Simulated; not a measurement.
## Two runs on YAu

The cell is COD entry 1510318, as deposited and not checked against the literature; nothing was relaxed. The listed cell was then made from it by scaling, straining or moving an atom.

First run: DFT, PBE, all-electron PAW with datasets made for the crystal, scalar-relativistic.

Command: `dft run input.yaml --threads 1 --pin off --max-ram 2048MiB --backend cpu --events-out ev --progress --plain --runs-dir out` The run took 28 s on 1 thread of Arm Neoverse V2 (shared host), peak memory 0.76 GiB.

```yaml
crystal:
  lattice:
    - [3.559, 0.0, 0.0]
    - [0.0, 3.559, 0.0]
    - [0.0, 0.0, 3.559]
  atoms:
    - { symbol: "Y", position: [0.5, 0.5, 0.5561955606] }
    - { symbol: Au, position: [0.0, 0.0, 0.0] }
kpoints:
  mp_grid: { grid: [10, 10, 10] }
scf:
  occupations: { method: fermi_dirac, width: 0.05 }
hamiltonian:
  xc: pbe
  pseudopotentials: { kind: all_electron, datasets: crystal }
output:
  forces: true
  stress: true
  eigenvalues: true
  efg: { contact_densities: true }
```

Result: converged; pressure 4.76 GPa; largest force 0.532 eV/Å; no gap on the k mesh; 10 SCF iterations.

Spin–orbit coupling is left out, though it moves levels of the heavy atoms by tenths of an eV or more.

The input is then changed:

```diff
@@ -7,10 +7,12 @@
     - { symbol: "Y", position: [0.5, 0.5, 0.5561955606] }
     - { symbol: Au, position: [0.0, 0.0, 0.0] }
+  symmetry: { detect: false }
 kpoints:
   mp_grid: { grid: [10, 10, 10] }
 scf:
   occupations: { method: fermi_dirac, width: 0.05 }
+  n_extra_bands: 16
 hamiltonian:
-  xc: pbe
+  xc: rpbe
   pseudopotentials: { kind: all_electron, datasets: crystal }
 output:
```

Q: Predict the outcome of the changed run.

A: It converged; pressure 7.31 GPa; largest force 0.565 eV/Å; no gap on the k mesh; 10 SCF iterations.

The results part of its log:

```
WARN: these bands are not tested for levels that they lack, and near the highest can lack one: the memory that the run is held to, or that of a device that it solves on, left no room for the test
6364 of the run's printed levels, from 18.59 eV on, may lie off, as they stand: their residual norms reach 2.6 eV (residual_norms_ev in the JSON report holds each one's)
SCF 1 converged in 10 iterations: F = -609366.781157 eV  dr2 = 1.90e-8
  Residual-converged pass: ⟨swp⟩=3.0  Hψ=27594  notcnv=0  max |occ|·‖R‖ = 5.0e-6 eV (tolerance 5.3e-6 eV)  dr2=1.84e-8  dr2_onsite=1.08e-8  max |Δocc| = 1.0e-9
  greatest PAW one-centre occupation: 1.003 electrons in one spin orbital (limit 2), on the Au atom at site 1 (counted from 0), in its partial waves of l = 0
SCF converged after 10 iterations
Free energy (F): -609366.781157 eV
Harris-Foulkes:  -609366.781157 eV  (|F-HF|=3.73e-9)
Internal energy: -609366.774435 eV  (E = F + TS)
E sigma→0 (E₀):  -609366.777796 eV
Entropy (-TS):   -0.006722 eV (-3.361 meV/atom)
Past the cutoff: the bands carry plane waves up to 1.75 times it, of which those up to 1.5 times it add -0.000740 eV an atom, each by itself; the spheres take 0.000265 eV an atom off the energy for waves past 1.75 times it
By the cutoff:   a pressure is off by up to 0.006 GPa (1.2 times the spheres' own share and the shells' term, over an atom's volume, and 0.004 GPa: a bound that held against runs at twice the plane waves)
Past the cutoffs: a stress includes 0.0020 GPa for waves and charges beyond them, in addition to the slope of what the spheres take
In the spheres:  the bands' charges fall short by 7.7e-7 e at most (sound up to 1e-3)
Fermi energy:    18.087776 eV
--- Per-component energies (eV) ---
  The terms above E_closure are by the made datasets' own strengths, without shells solved beside the bands.
--- Forces (eV/Å), atoms counted from 1 ---
  atom   1  Y      0.00000000     0.00000000    -0.56470372
  atom   2  Au    -0.00000000    -0.00000000     0.56472444
  max |Σ_I F_I| component: 2.07e-5 eV/Å
--- Stress (GPa, compression-positive) ---
        7.483548      -0.000000      -0.000000
       -0.000000       7.483547       0.000000
       -0.000000       0.000000       6.951750
  P = ⅓ Tr σ = 7.3063 GPa (73.063 kbar)
--- PAW observables at the nuclei: V_zz in 10²¹ V/m², potentials from the cell's mean, atoms counted from 1 ---
  atom   1  Y  V_zz =    +0.313960   η = 0.0000   by run symmetry: not_imposed
            electrostatic potential = -5721.491990 V   contact ρ = 444214.515048 e/Å³
  atom   2  Au V_zz =    -0.246827   η = 0.0000   by run symmetry: not_imposed
            electrostatic potential = -16455.613788 V   contact ρ = 13079935.286792 e/Å³
--- Band table (eV; the first three rows and the last of 504) ---
  k-point 0: bands = ["-88.0642", "-39.4934", "-39.4934", "-39.4837", "-24.9568", "-4.8189", "-4.8185", "-4.8185", "10.5423", "12.3179", "12.3944", "13.5467", "13.6094", "13.6094", "18.8182", "19.0656", "22.4663", "22.4663", "22.5896", "23.8477", "23.8477", "24.1227", "28.5354", "30.9165", "31.1472", "31.1472", "32.9189", "33.2380"]
  k-point 1: bands = ["-88.0641", "-39.4934", "-39.4934", "-39.4845", "-24.9543", "-4.8545", "-4.8164", "-4.8164", "10.7052", "12.3544", "12.4785", "13.5610", "13.5910", "13.5910", "18.8151", "18.9853", "21.7687", "21.7687", "22.5399", "23.4589", "24.7048", "24.7048", "29.2443", "30.5266", "31.4288", "31.4288", "33.0034", "33.7507"]
  k-point 2: bands = ["-88.0641", "-39.4932", "-39.4932", "-39.4864", "-24.9477", "-4.9465", "-4.8107", "-4.8107", "11.1674", "12.4535", "12.7163", "13.5441", "13.5441", "13.5990", "18.5794", "18.7718", "20.8383", "20.8383", "22.4107", "22.5541", "26.1199", "26.1199", "29.8907", "30.0741", "32.1973", "32.1975", "33.6198", "34.6366"]
  k-point 503: bands = ["-88.0638", "-39.4999", "-39.4999", "-39.4900", "-24.8841", "-5.0848", "-5.0848", "-5.0832", "13.0140", "13.0234", "13.0234", "14.3041", "14.3166", "16.2003", "16.3477", "16.3477", "18.2348", "23.5352", "23.5424", "24.9062", "24.9548", "24.9548", "27.6677", "28.3929", "28.5557", "28.5557", "38.6932", "38.6932"]
```
